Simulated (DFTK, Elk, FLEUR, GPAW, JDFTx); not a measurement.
KCl: energy against volume and a worked fit

```yaml
crystal:
  lattice:
    - [0.00000, 3.14647, 3.14647]
    - [3.14647, 0.00000, 3.14647]
    - [3.14647, 3.14647, 0.00000]
  atoms:
    - { symbol: K, position: [0.00000, 0.00000, 0.00000] }
    - { symbol: Cl, position: [0.50000, 0.50000, 0.50000] }
```

The cell was scaled at fixed shape and fractions and run with GPAW, PAW data sets generated for this functional, cutoff 600 eV; PBEsol, k mesh 7 × 7 × 7 on the cell of 2 atoms, fermi-dirac occupations of 0.05 eV, no spin polarisation, no spin-orbit coupling. Energies are those that the program minimises, any entropy of the smearing included.

| V (Å³/atom) | energy over the lowest row (meV/atom) |
| --- | --- |
| 29.2819 | 2.599 |
| 29.9049 | 0.472 |
| 30.5279 | 0.000 |
| 31.1509 | 1.057 |
| 31.7739 | 3.294 |
| 32.3969 | ? |
| 33.0200 | 10.997 |

Problem. Fit the third-order Birch-Murnaghan form, give V0, B0 and B′, and predict the energy left open.

Solution. With y = (V0/V)^(2/3), E = E0 + (9 V0 B0/16) [(y - 1)³ B′ + (y - 1)² (6 - 4y)]. Least squares through the rows shown give V0 = 30.3947 Å³/atom, E0 = -0.015 meV, B0 = 18.86 GPa (1 eV/Å³ = 160.218 GPa) and B′ = 5.95, with a largest miss of 0.026 meV. At V = 32.3969 the form with these constants gives 6.680 meV; the run gave 6.655 meV an atom. Other set-ups at this level, from all their volumes (Å³/atom, GPa): DFTK, PseudoDojo SR PBEsol 0.4.1 standard (PBEsol): V0 30.406, B0 18.45; Elk, all-electron APW+lo, large basis: V0 30.424, B0 18.43; FLEUR, all-electron, FLAPW: V0 30.429, B0 18.5; JDFTx, PseudoDojo-SR-PBEsol-0.4.1-standard: V0 30.405, B0 18.46.

Wall times with 2 atoms in the input, where recorded: PBEsol equation of state in GPAW, 1.9 min on one thread of Intel Xeon Platinum 8488C (Sapphire Rapids). The hosts were shared with other jobs.
